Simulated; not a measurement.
## Cs2O

Level of theory: DFT, PBE, scalar-relativistic, no spin polarisation; plane waves to 420 eV with PAW datasets, 10×10×10 k-mesh, Gaussian smearing of 0.05 eV. The datasets are the program's generated set soft_2.

```
Cs O
1.0
     2.12564    1.22724    7.53091
    -2.12564    1.22724    7.53091
     0.00000   -2.45447    7.53091
Cs O
2 1
Direct
  0.26627 0.26627 0.26627
  0.73373 0.73373 0.73373
  0.00000 0.00000 0.00000
```

The chain of runs began from a cell as deposited in COD, expanded in volume. The relaxation kept the space group but changed the cell's proportions, one axis by 12 % at equal volume, so the results may not describe the measured structure. The database's entry of this formula in the relaxed cell's space group, R-3m, has axes of 4.256 × 4.256 × 18.990 Å and 33.10 Å³/atom (1963), the relaxed one 4.251 × 4.251 × 22.593 Å and 39.29.

The run above is the reference. The same cell was run again with other input settings; several of them aren't fit for production, so the rows show the settings' effect and aren't properties of the material.

| keys changed | outcome | ΔE (meV/atom) | P (GPa) | gap on the mesh (eV) | cell moment (μB) | largest force component (eV/Å) | SCF iterations | rough core-seconds | new warnings |
| --- | --- | --- | --- | --- | --- | --- | --- | --- | --- |
| none (reference) | converged | 0.0 | 0.0 | 0.54 | – | 0.000 | – | – | – |
| scf.mixing.algorithm: "anderson"; scf.mixing.beta: 0.5; scf.mixing.ndim: 4; kpoints.mp_grid.grid: [10, 10, 10] → [5, 5, 5] | converged | 0.3 | 0.0 | 0.58 | – | 0.002 | 7 | 2.5 | – |
| scf.initial_density.chi_scale: 0.0; scf.n_extra_bands: 2; scf.occupations.width: 0.05 → null; scf.occupations.method: "gaussian" → "tetrahedron_uncorrected" | converged | 0.0 | 0.0 | 0.54 | – | 0.000 | 14 | 24 | band table not solved further |
| scf.convergence.dr2_threshold: 1e-11; scf.eigensolver.kind: "davidson"; basis.precision: "f64"; scf.algorithm: "density_mixing" | converged | 0.0 | 0.0 | 0.54 | – | 0.000 | 11 | 22 | – |

These changes also left energy (to 0.1 meV/atom), pressure, gap, moment and forces as in the reference: scf.initial_density.chi_scale: 0.1; scf.eigensolver.kind: "davidson".

ΔE is the energy with the smearing extrapolated to zero. It is left out where the change alters the Hamiltonian or the spin treatment. The varied runs start from atomic densities (corrected by the program's trained start where that serves), with the default search for lower states unless a row changes it.

Task: What happens with these changes: kpoints.mp_grid.grid: [10, 10, 10] → [7, 7, 7]; crystal.symmetry: {"detect": false}?

Result: outcome converged, ΔE (meV/atom) 0.0, P (GPa) 0.0, gap on the mesh (eV) 0.56, largest force component (eV/Å) 0.000, SCF iterations 8, rough core-seconds 50.

Task: What happens with these changes: kpoints.mp_grid.shift: [0.5, 0.5, 0.5]?

Result: outcome converged, ΔE (meV/atom) 0.0, P (GPa) 0.0, gap on the mesh (eV) 0.56, largest force component (eV/Å) 0.000, SCF iterations 7, rough core-seconds 12.

3 further runs (cut off, refused for memory, with changed atoms or starts, or in doubt) are left out.

Of the reference: Kohn–Sham gaps of semilocal functionals lie under measured ones, often by a third or more. No spin–orbit coupling, a notable omission for heavy elements.

Hardware for the timed runs behind this: 2 threads of Arm Neoverse V2. The hosts were shared, and the program was a development build.
